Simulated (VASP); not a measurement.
Wanted: the native input for a VASP 6.6.1 run.

| Quantity | Value |
| --- | --- |
| Task | single point |
| Functional | PBEsol |
| Potentials or basis | VASP PAW PBE potentials, release 64 (Mg, F) |
| Cutoff | 520 eV |
| k mesh | 6 × 6 × 6 |
| Occupations | gaussian, width 0.02 eV |
| Spin | no spin polarisation |
| Further INCAR settings | ALGO = Normal; EDIFF = 1e-06 |

The structure of MgF2 lies in POSCAR:

```
MgF2
1.0
    4.9368700000      0.0000000000      0.0000000000
    0.0000000000      4.9368700000      0.0000000000
    0.0000000000      0.0000000000      4.9368700000
Mg F
4 8
Direct
    0.0000000000      0.5000000000      0.5000000000
    0.5000000000      0.5000000000      0.0000000000
    0.5000000000      0.0000000000      0.5000000000
    0.0000000000      1.0000000000      0.0000000000
    0.3404000000      0.1596000000      0.8404000000
    0.1596000000      0.8404000000      0.3404000000
    0.8404000000      0.3404000000      0.1596000000
    0.6596000000      0.6596000000      0.6596000000
    0.3404000000      0.3404000000      0.3404000000
    0.1596000000      0.6596000000      0.8404000000
    0.8404000000      0.1596000000      0.6596000000
    0.6596000000      0.8404000000      0.1596000000
```

The cell comes from a database or a generator and needn't be the stable form of this composition.

These files were run (other wordings do the same):

INCAR

```
SYSTEM = MgF2
PREC     = Accurate       ! precision mode
ENCUT    = 520            ! plane-wave cutoff, eV
EDIFF    = 1E-6           ! SCF threshold, eV
ISMEAR   = 0              ! smearing method
SIGMA    = 0.02           ! smearing width, eV
LREAL    = .FALSE.        ! projectors in reciprocal space
LASPH    = .TRUE.         ! aspherical terms in the spheres
NELM     = 60             ! most SCF steps
ALGO     = Normal         ! electronic algorithm
ISIF     = 2              ! what is computed and relaxed
LWAVE    = .FALSE.        ! write WAVECAR
LCHARG   = .FALSE.        ! write CHGCAR
GGA      = PS             ! functional
```

KPOINTS

```
Automatic mesh
0
G
  6 6 6
  0 0 0
```

Potentials or basis: VASP PAW PBE potentials, release 64 (Mg, F).

The run is started by

```sh
$ cat potpaw_PBE.64/Mg/POTCAR potpaw_PBE.64/F/POTCAR > POTCAR
$ mpirun -np 1 vasp_std > vasp.out
```

Results of the run:

```
Pressure               : 0.2 GPa
Band gap on the k mesh : 6.86 eV, direct
```

Caveat: the PAW data sets were made with another functional, which shifts forces and pressure a little.

Wall time 83 s on 1 thread of Intel(R) Xeon(R) Platinum 8488C (Sapphire Rapids), with other jobs on the host, peak memory 0.27 GiB.
